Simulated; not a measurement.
Crystal: ZrNi.

```
Zr Ni
1.0
     1.63400   -4.96850    0.00000
     1.63400    4.96850    0.00000
     0.00000    0.00000    4.10100
Zr Ni
2 2
Cartesian
  1.6340 1.3822 3.0758
  1.6340 -1.3822 1.0252
  1.6340 4.1566 3.0758
  1.6340 -4.1566 1.0252
```

* Program: an electronic-structure code
* Task: single point
* Functional: PBEsol
* Potentials or basis: all-electron LAPW, scalar-relativistic
* Cutoff: 276 eV (chosen from the basis error)
* Basis error allowed: 0.001 eV/atom
* k mesh: 9 × 9 × 7
* Occupations: fermi-dirac, width 0.05 eV
* Spin: collinear spin, ferromagnetic start
* Starting moments: [0.0, 0.0, 1.0, 1.0] μB

On this cell: pressure -4.5 GPa; largest force 0.082 eV/Å; net moment 0.00 μB per cell; band gap on the k mesh none (metal or under the smearing width).

The same run follows on a disturbed copy (atoms moved at random, drawn with an rms of 0.05 Å):

```xyz
4
Lattice="1.6340 -4.9685 0.0000 1.6340 4.9685 0.0000 0.0000 0.0000 4.1010" Properties=species:S:1:pos:R:3 pbc="T T T"
Zr    1.6451    1.4075    3.0620
Zr    1.7093   -1.4251    1.0417
Ni    1.6425    4.1340    3.0250
Ni    1.6508   -4.1045    1.0407
```

Task: What does the disturbed cell give?

Result: The energy (extrapolated to zero smearing) moves by +12.7 meV/atom; pressure -4.7 GPa; largest force 0.662 eV/Å; net moment 0.00 μB per cell; band gap on the k mesh none (metal or under the smearing width).

Forces in eV/Å, atoms in the order of the input:
```
Zr   0.040 -0.391  0.113
Zr  -0.295  0.537 -0.252
Ni   0.187  0.166  0.345
Ni   0.068 -0.312 -0.206
```

Stress tensor (GPa, compression positive):
```
-3.87  0.35  0.17
 0.35 -4.65 -0.25
 0.17 -0.25 -5.43
```

Caveats: the starting moments weren't kept.

Run times: of two timed runs behind this (PBEsol single point; inputs of 4 atoms), the shorter took 80 s of wall time and the longer 8.4 min, on 4 threads of Intel Xeon Platinum 8259CL (Skylake/Cascade Lake). Launch command: `dft run input.yaml --threads 4 --pin off --max-ram 12288MiB --backend cpu --events-out ev --progress --plain --runs-dir out`. The hosts were shared with other jobs. The program was a development build.
